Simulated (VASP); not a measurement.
Crystal: GeSe.

```xyz
8
Lattice="10.7900 0.0000 0.0000 0.0000 3.8200 0.0000 0.0000 0.0000 4.3800" Properties=species:S:1:pos:R:3 pbc="T T T"
Se    1.5969    0.9550    2.2031
Se    6.9919    0.9550    4.3669
Se    3.7981    2.8650    0.0131
Se    9.1931    2.8650    2.1769
Ge    9.4844    0.9550    0.4643
Ge    4.0894    0.9550    1.7257
Ge    6.7006    2.8650    2.6543
Ge    1.3056    2.8650    3.9157
```

Base run:

- Program: VASP 6.6.1
- Functional: PBEsol
- Potentials or basis: VASP PAW PBE potentials, release 64 (Se, Ge_d)
- Cutoff: 520 eV
- k mesh: 3 × 7 × 6
- Occupations: fermi-dirac, width 0.05 eV
- Spin: no spin polarisation

Its results: band gap on the k mesh 0.57 eV, indirect (least direct gap 0.67 eV); pressure 0.0 GPa; largest force 0.211 eV/Å.

Q: The run is repeated on the same cell with these changes: functional from PBEsol to LDA; potentials or basis from VASP PAW PBE potentials, release 64 (Se, Ge_d) to VASP PAW LDA potentials, release 64 (Se, Ge_d). What comes out?

A: Band gap on the k mesh 0.57 eV, indirect (least direct gap 0.67 eV); pressure -1.5 GPa; largest force 0.171 eV/Å.

Caveats: the PAW data sets were made with another functional, which shifts forces and pressure a little (some runs).

Wall-clock times with 8 atoms in the input: PBEsol band structure, 15 min; LDA band structure, 15 min. They ran on one MPI rank of Intel Xeon Platinum 8488C (Sapphire Rapids). Launch command: `mpirun -np 1 vasp_std > vasp.out`. This isn't a like-for-like benchmark. The hosts were shared, so the times are rough.
